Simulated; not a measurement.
Method: DFT PBE, scalar-relativistic, plane waves, PAW. Settings: cutoff 420 eV, Γ-centred meshes spaced at most about 0.3 Å⁻¹, and about 0.25 Å⁻¹ or finer for metals (2π included), Gaussian smearing. No spin polarisation in the final relaxations.

These are static total energies at zero pressure.

Two forms of PdPt were relaxed alike.

A.

```
Pd Pt
1.0
     2.76048    0.00000    0.00000
    -1.38024    2.39064    0.00000
     0.00000    0.00000    4.70347
Pd Pt
1 1
Direct
  0.00000 0.00000 0.00000
  0.66667 0.33333 0.50000
```

B.

```
Pd Pt
1.0
     2.68951    0.00000    0.00000
    -1.34476    2.32919    0.00000
     0.00000    0.00000    5.33468
Pd Pt
1 1
Direct
  0.00000 0.00000 0.00000
  0.00000 0.00000 0.50000
```

Question: Which form is favoured at zero pressure, and by what margin per atom?

Answer: A is lower, by 171 meV/atom. A has Pd and Pt ordered on hcp sites, space group P-6m2 (No. 187), 15.5 Å³/atom and no gap on its mesh; B has space group P6/mmm (No. 191), 16.7 Å³/atom and no gap. Counting all near atoms (those within 1.25 times the shortest distance at each site), A has Pd 12, Pt 12 and B has Pd 8, Pt 8. The denser one is the lower, and pressure would at first widen the difference. Both come from invented guesses. A third cell relaxed alike, in R-3m (a Materials Project cell), lies 44 meV/atom below the lower of the two.

Spin–orbit coupling, which can matter for Pt, is left out. With atoms moved at random, P-6m2 came back. Other cells relaxed within their symmetry can be saddle points.

Run times: 3 of the runs behind this (PBE cell relaxation; inputs of 2 atoms) took 38 s to 2.3 min of wall time each, on one thread of Intel Xeon 6975P-C (Granite Rapids). Launch command: `dft run input.yaml --threads 1 --pin off --max-ram 2560MiB --backend cpu --events-out ev --progress --plain --runs-dir out`. The hosts were shared, and the program was a development build.
